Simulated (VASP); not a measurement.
The system is ScF3.

```xyz
4
Lattice="4.0125 0.0000 0.0000 0.0000 4.0125 0.0000 0.0000 0.0000 4.0125" Properties=species:S:1:pos:R:3 pbc="T T T"
Sc    0.0000    0.0000    0.0000
F     2.0062    0.0000    0.0000
F     0.0000    2.0062    0.0000
F     0.0000    0.0000    2.0062
```

| Item | Value |
| --- | --- |
| Program | VASP 6.6.1 |
| Task | relaxation of cell and atoms |
| Functional | r2SCAN |
| Potentials or basis | VASP PAW PBE potentials, release 64 (Sc_sv, F) |
| Cutoff | 600 eV |
| k mesh | 8 × 8 × 8 |
| Occupations | gaussian, width 0.03 eV |
| Spin | no spin polarisation |

At the start: pressure 2.2 GPa; volume 16.15 Å³/atom.

Problem. Where does the relaxation end?

Solution. Over 3 steps the energy falls by 2.3 meV/atom and the volume is 16.49 Å³/atom (+2.1 %); space group Pm-3m (No. 221, to 0.05 Å).

Step by step:
```
step  energy change (eV)  largest force (eV/Å)  pressure (GPa)  volume (Å³)
   1              0.0000                0.0000            2.17        64.60
   2             -0.0069                0.0000           -1.01        66.67
   3             -0.0091                0.0000            0.00        65.97
```

Final structure:
```cif
data_structure
_symmetry_space_group_name_H-M 'P 1'
_symmetry_Int_Tables_number 1
_cell_length_a 4.0407
_cell_length_b 4.0407
_cell_length_c 4.0407
_cell_angle_alpha 90.000
_cell_angle_beta 90.000
_cell_angle_gamma 90.000
_cell_volume 65.97
loop_
_atom_site_label
_atom_site_type_symbol
_atom_site_fract_x
_atom_site_fract_y
_atom_site_fract_z
_atom_site_occupancy
Sc1 Sc 0.00000 0.00000 0.00000 1
F1 F 0.50000 0.00000 0.00000 1
F2 F 0.00000 0.50000 0.00000 1
F3 F 0.00000 0.00000 0.50000 1
```

Caveat: the PAW data sets were made with another functional, which shifts forces and pressure a little.

Time and hardware: the r2SCAN cell relaxation behind this (4 atoms in its input) needed 2.6 min of wall time on one MPI rank of Intel Xeon 6975P-C (Granite Rapids). The command was `mpirun -np 1 vasp_std > vasp.out`. The host was shared with other jobs.
